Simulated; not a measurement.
# PtS2: competing structures

All numbers below come from DFT PBE, scalar-relativistic, plane waves, PAW. All cells share a 420 eV cutoff and Γ-centred k meshes spaced at most 0.3 Å⁻¹ (0.19 for metals, 2π included).

These are static lattice energies at zero pressure. Larger cells and other orderings weren't all tried, so the list isn't exhaustive. For metals, differences of a few meV/atom aren't resolved. Weakly bound directions are ill-defined at this level, which has no dispersion term (PtS2 P-3m1). Spin–orbit coupling is left out. No run is spin-polarised.

| # | started from | space group | atoms | V (Å³/atom) | ΔE (meV/atom) | gap on mesh (eV) |
| --- | --- | --- | --- | --- | --- | --- |
| 1 | database cell | P-3m1 (No. 164) | 3 | 24.0 | 0 | 1.49 |
| 2 | sites of a reported Hg2Rh cell | P4/mmm (No. 123) | 3 | 17.7 | 811 | 0.00 |
| 3 | cubic Laves (C15) type | Fd-3m (No. 227) | 6 | 16.1 | 1661 | 0.00 |

The lowest structure: Space group P-3m1 (No. 164), trigonal, a = 3.577 Å, c = 6.497 Å. Around Pt lie 6 S at 2.40 Å; around S lie 3 Pt at 2.40 Å. Its energy against the elements is -0.374 eV/atom. Formation energies are uncorrected and refer to the lowest elemental structures computed at the same level.

```cif
data_structure
_symmetry_space_group_name_H-M 'P-3m1'
_symmetry_Int_Tables_number 164
_cell_length_a 3.5765
_cell_length_b 3.5765
_cell_length_c 6.4970
_cell_angle_alpha 90.000
_cell_angle_beta 90.000
_cell_angle_gamma 120.000
_cell_volume 71.97
loop_
_atom_site_label
_atom_site_type_symbol
_atom_site_symmetry_multiplicity
_atom_site_Wyckoff_symbol
_atom_site_fract_x
_atom_site_fract_y
_atom_site_fract_z
_atom_site_occupancy
Pt1 Pt 1 a 0.00000 0.00000 0.00000 1
S1 S 2 d 0.33333 0.66667 0.18895 1
```

The second: Space group P4/mmm (No. 123), tetragonal, a = 3.978 Å, c = 3.346 Å. Pt has 8 S at 2.60 Å; S has 4 Pt at 2.60 Å and 4 S at 2.81 Å.

Run times: 7 of the runs behind this took 4.2 s to 1.8 min of wall time each (median 26 s), on 1 to 10 threads of Arm Neoverse V2 or Intel Xeon Platinum 8259CL (Skylake/Cascade Lake), where recorded. Some hosts were shared, so the times are rough. The program was a development build.
